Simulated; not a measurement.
# NaNbN$_{2}$: stationary points along a deformation path

Computed with DFT PBE, scalar-relativistic, plane waves, PAW. Settings: plane waves to 420 eV, k-mesh 12×12×12 (Γ-centred), Gaussian smearing 0.05 eV. No spin polarisation. Energies are free energies at this smearing, counted from the undisturbed cell; pressure is positive in compression.

The starting cell (as given, not relaxed at this level; it stands at -1.5 GPa, and it needn't be the usual structure):

```yaml
crystal:
  lattice:
    - [1.57207, 0.90763, 5.64426]
    - [-1.57207, 0.90763, 5.64426]
    - [0.00000, -1.81527, 5.64426]
  atoms:
    - { symbol: Na, position: [0.50000, 0.50000, 0.50000] }
    - { symbol: Nb, position: [0.00000, 0.00000, 0.00000] }
    - { symbol: N, position: [0.73215, 0.73215, 0.73215] }
    - { symbol: N, position: [0.26785, 0.26785, 0.26785] }
```

At fixed volume and fractional coordinates, lengths along (0.000, 0.000, 1.000) are scaled against those across it; ρ is that ratio over its starting value. V = 12.080 Å³/atom. Δσ is the stress along the axis less the mean stress across it (compression positive).

```csv
ρ,ΔE (meV/atom),Δσ (GPa),space group
0.800,271.0,41.40,R-3m
0.850,155.8,33.78,R-3m
0.920,47.2,20.16,R-3m
0.960,13.4,11.23,R-3m
1.000,0.0,1.71,R-3m
1.050,10.9,-10.77,R-3m
1.100,50.9,-23.62,R-3m
1.200,209.8,-49.00,R-3m
1.300,450.5,-69.11,R-3m
```

**Question.** How does the stress give the slope of the energy, and where is the energy stationary?

**Answer.** Along the path d ln(length) is 2/3 d ln ρ on the axis and −1/3 d ln ρ across it, so dE/d ln ρ = −(2/3) V Δσ: the energy falls with ρ where Δσ is positive. Δσ vanishes or changes sign between ρ = 1.000 and 1.050, a minimum (near 1.01 by linear interpolation). Pairs of stationary points between two samples would go unseen, and could change a minimum read from distant neighbours into a maximum.

**Question.** Integrate that slope from ρ = 1 to 1.200 by the trapezoid rule.

**Answer.** With V/N in Å³ and 1 eV/Å³ = 160.2 GPa the slopes at ρ = 1.000, 1.050, 1.100, 1.200 are -86, 541, 1187, 2463 meV/atom per unit of ln ρ. The steps add 11.1 + 40.2 + 158.8 = 210.1 meV/atom, against 209.8 from the energies; the trapezoid rule misses the curvature of the slope within each step.

Forces appear on the atoms along this scan, and letting them relax would lower the energy and soften the response. The gap closes along the scan, which can put kinks into the curve.

Timing: 9 of the runs behind this (PBE single point; inputs of 4 atoms) needed 15 to 21 s of wall time each (median 16 s), on one thread (processor not recorded). Launch command: `dft run input.yaml --threads 1 --pin off --max-ram 1228MiB --backend cpu --events-out ev --progress --plain --runs-dir out`. The program was a development build.
